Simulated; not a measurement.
Crystal: GeSe.

```
Se Ge
1.0
     0.00000    2.80845    2.80845
     2.80845    0.00000    2.80845
     2.80845    2.80845    0.00000
Se Ge
1 1
Direct
  0.50000 0.50000 0.50000
  0.00000 0.00000 0.00000
```

Measurements of this composition are mostly on another form, of space group No. 62.

- Program: an electronic-structure code
- Task: relaxation of cell and atoms
- Functional: LDA
- Potentials or basis: built-in PAW
- Cutoff: 420 eV (not typed: the program's choice for these potentials)
- k mesh: 8 × 8 × 8
- Occupations: fermi-dirac, width 0.05 eV
- Spin: no spin polarisation

At the start: volume 22.15 Å³/atom.

Question: Where does the relaxation end?

Answer: It ends after 5 steps and the volume is 20.99 Å³/atom (-5.2 %); space group Fm-3m (No. 225, to 0.05 Å).

Step by step:
```csv
step,energy change (eV),largest force (eV/Å),volume (Å³)
1,0.0000,0.0000,44.30
2,-0.0142,0.0000,40.48
3,-0.0264,0.0000,42.11
4,-0.0265,0.0000,41.98
5,-0.0261,0.0000,41.98
```

Final structure:
```xyz
2
Lattice="0.0000 2.7585 2.7585 2.7585 0.0000 2.7585 2.7585 2.7585 0.0000" Properties=species:S:1:pos:R:3 pbc="T T T"
Se    2.7585    2.7585    2.7585
Ge    0.0000    0.0000    0.0000
```

Caveat: the plane-wave basis is chosen anew once the cell has moved, so the energies of steps on either side of that aren't comparable; the PAW data sets come from PBE, with cores solved anew for the run's functional, which leaves a small shift of forces and pressure.

The LDA cell relaxation behind this (2 atoms in its input) needed 3.2 s (wall time) on 2 threads of Intel Xeon 6975P-C (Granite Rapids), with a peak memory of 0.37 GiB. Command: `dft run input.yaml --threads 2 --pin off --max-ram 5632MiB --backend cpu --events-out ev --progress --plain --runs-dir out`. The host was shared, so the time is rough. The program was a development build.
